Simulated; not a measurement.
TiNi under changes of volume

One of the cells (13.340 Å³/atom); the others are scaled copies at fixed shape and fractional positions:

```
Ni Ti
1.0
     2.98807    0.00000    0.00000
     0.00000    2.98807    0.00000
     0.00000    0.00000    2.98807
Ni Ti
1 1
Direct
  0.00000 0.00000 0.00000
  0.50000 0.50000 0.50000
```

The cell comes from a database or a generator and needn't be the stable form of this composition.

```yaml
Program: an electronic-structure code
Functional: r2SCAN
Potentials_or_basis: all-electron LAPW, scalar-relativistic
Cutoff: 280 eV (chosen from the basis error)
Basis_error_allowed: 0.001 eV/atom
k_mesh: 9 × 9 × 9
Occupations: fermi-dirac, width 0.05 eV
Spin: collinear spin, ferromagnetic start
Starting_moments: "[1.0, 1.0] μB"
```

| volume (Å³/atom) | energy over the lowest point (meV/atom) | pressure (GPa) | moment (μB per cell) |
| --- | --- | --- | --- |
| 12.539 | ? | ? | ? |
| 12.806 | 13.84 | 8.1 | 0.51 |
| 13.073 | 3.68 | 4.0 | 0.55 |
| 13.340 | 0.00 | 0.4 | 0.58 |
| 13.606 | 2.17 | -2.9 | 0.61 |
| 13.873 | 9.55 | -5.8 | 0.66 |
| 14.140 | 21.46 | -8.4 | 0.70 |

Q: What does the run at 12.539 Å³/atom give?

A: Energy over the lowest point 31.09 meV/atom; pressure 12.4 GPa; moment 0.41 μB per cell.

Worked out: A Birch-Murnaghan fit of order 3 (a polynomial in V^(-2/3)) to the other rows has its minimum at 13.37 Å³/atom with B0 = V·E''(V) = 173 GPa and B' = 4.9. It gives 31.41 meV/atom at 12.539 Å³/atom, against the run's 31.09, and -dE/dV = 12.9 GPa, against 12.4. A parabola through the other rows of the moment, of slope 0.103 μB per Å³/atom there, extrapolates to 0.48 μB, against the run's 0.41.

Energies are extrapolated to zero smearing.

Run times: 7 timed runs behind this (r2SCAN single point; inputs of 2 atoms) needed 17 to 21 s of wall time each (median 19 s), on 2 threads of Intel Xeon 6975P-C (Granite Rapids). Launch command: `dft run input.yaml --threads 2 --pin off --max-ram 6144MiB --backend cpu --events-out ev --progress --plain --runs-dir out`. The hosts were shared with other jobs. The program was a development build.
